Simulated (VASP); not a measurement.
Input of a VASP 6.6.1 run:

File INCAR:

```
SYSTEM = SnS2
  PREC = Accurate
  ENCUT = 520
  EDIFF = 1E-7
  ISMEAR = 0
  SIGMA = 0.05
  LREAL = .FALSE.
  LASPH = .TRUE.
  NELM = 80
  ALGO = Fast
  ISIF = 2
  LWAVE = .FALSE.
  LCHARG = .FALSE.
  LDIPOL = .TRUE.
  IDIPOL = 3
  DIPOL = 0.5 0.5 0.394
  GGA = PE
  IVDW = 12
  NBANDS = 35
```

KPOINTS

```
regular mesh
0
G
  9 9 1
  0 0 0
```

POSCAR

```
SnS2
1.0
    3.6646491341      0.0000000000      0.0000000000
   -1.8323245670      3.1736792461      0.0000000000
    0.0000000000      0.0000000000     23.4365428626
S Sn
4 2
Direct
    0.0000000000      0.0000000000      0.1920078412
    0.6666666667      0.3333333333      0.3186592611
    1.0000000000      1.0000000000      0.4697054295
    1.6666666667      1.3333333333      0.5963568494
    0.3333333333      0.6666666667      0.2553340243
    1.3333333333      1.6666666667      0.5330316126
```

Potentials or basis: VASP PAW PBE potentials, release 64 (S, Sn_d).

Run with:

```bash
$ cat potpaw_PBE.64/S/POTCAR potpaw_PBE.64/Sn_d/POTCAR > POTCAR
$ mpirun -np 1 vasp_std > vasp.out
```

Task: Predict the band gap on the k mesh.

Result: 1.59 eV, indirect (least direct gap 1.82 eV).

Task: What does it give for the dispersion energy per atom?

Result: -0.261 eV.

Task: What does it give for the largest force?

Result: 0.052 eV/Å.

Forces on the atoms (eV/Å):
```
S    0.000  0.000  0.014
S    0.000  0.000  0.052
S    0.000  0.000 -0.052
S    0.000  0.000 -0.014
Sn   0.000  0.000  0.033
Sn   0.000  0.000 -0.033
```

Caveat: spin-orbit coupling is left out, which moves the levels of the heavy elements.

Cost: the PBE+D3(BJ) single point behind this (6 atoms in its input) took 2.7 min of wall time on one MPI rank of Intel Xeon 6975P-C (Granite Rapids). The host was shared, so the time is rough.
